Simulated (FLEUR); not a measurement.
MnBr2:

```
Br Mn
1.0
     3.82000    0.00000    0.00000
    -1.91000    3.30822    0.00000
     0.00000    0.00000    6.19000
Br Mn
2 1
Direct
  0.66667 0.33333 0.75000
  0.33333 0.66667 0.25000
  0.00000 0.00000 0.00000
```

Base run:

| Quantity | Value |
| --- | --- |
| Program | FLEUR MaX-R8.1 (later development tree) |
| Functional | r2SCAN |
| Potentials or basis | all-electron |
| Basis | FLAPW |
| Kmax | 4.15 1/bohr |
| k mesh | 8 × 8 × 5 |
| Occupations | fermi-dirac, width 0.05 eV |
| Spin | collinear spin, ferromagnetic start |
| Starting moments | [0.0, 0.0, 4.001] μB |

Its results: band gap on the k mesh 2.48 eV, indirect (least direct gap 2.57 eV); net moment 5.00 μB per cell; site moments Br +0.10; Mn +4.55 μB.

Task: The run is repeated on the same cell with these changes: functional from r2SCAN to PBEsol. What comes out?

Result: Band gap on the k mesh 1.36 eV, indirect (least direct gap 1.44 eV); net moment 5.00 μB per cell; site moments Br +0.11; Mn +4.45 μB.

r2SCAN gives the wider gap, since meta-GGAs in the generalised Kohn-Sham scheme recover part of the derivative discontinuity.

Caveats: the meta-GGA is that of a development version, with a GGA for the radial functions and cores and without core tails (some runs).

Wall times with 3 atoms in the input: PBEsol band structure, 86 s; r2SCAN band structure, 2.3 min. They ran on 4 MPI ranks of Arm Neoverse V2. Launch command: `inpgen -f crystal.txt -profile fastHighL; mpirun -n 4 fleur_MPI -pe_per_kpt 1; mpirun -n 4 fleur_MPI -pe_per_kpt 1 (bands)`. This isn't a like-for-like benchmark. The hosts were shared with other jobs.
